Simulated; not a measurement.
Crystal: HgBr (Kuzminite).

```
Hg Br
1.0
    -2.33000    2.33000    5.56000
     2.33000   -2.33000    5.56000
     2.33000    2.33000   -5.56000
Hg Br
2 2
Direct
  0.88400 0.88400 0.00000
  0.11600 0.11600 0.00000
  0.65300 0.65300 0.00000
  0.34700 0.34700 0.00000
```

Base run:

| Item | Value |
| --- | --- |
| Program | unnamed code |
| Functional | PBE0 |
| Potentials or basis | built-in PAW |
| Cutoff | 420 eV |
| Density cutoff | 1680 eV |
| k mesh | 6 × 6 × 6 |
| Occupations | fixed |
| Spin | no spin polarisation |

Its results: band gap on the k mesh 3.49 eV, indirect (least direct gap 4.11 eV); largest force 0.177 eV/Å.

The run is repeated on the same cell with these changes: functional from PBE0 to HSE06; level from pbe0 to hse06. What comes out?

Band gap on the k mesh 2.83 eV, indirect (least direct gap 3.45 eV); largest force 0.167 eV/Å.

Caveats: spin-orbit coupling is left out, which moves the levels of the heavy elements; the PAW data sets come from PBE, with cores solved anew for the run's functional, which leaves a small shift of forces and pressure.

A k mesh can miss the band edges.

Not every run made on this cell is shown here.

Wall-clock times with 4 atoms in the input: HSE06 band structure, 76 s; PBE0 band structure, 95 s. They ran on one NVIDIA H100 GPU, with 2 threads of AMD EPYC 7R13 (Zen 3). The times give a sense of scale, and aren't a controlled comparison. The hosts were shared with other jobs. The program was a development build.
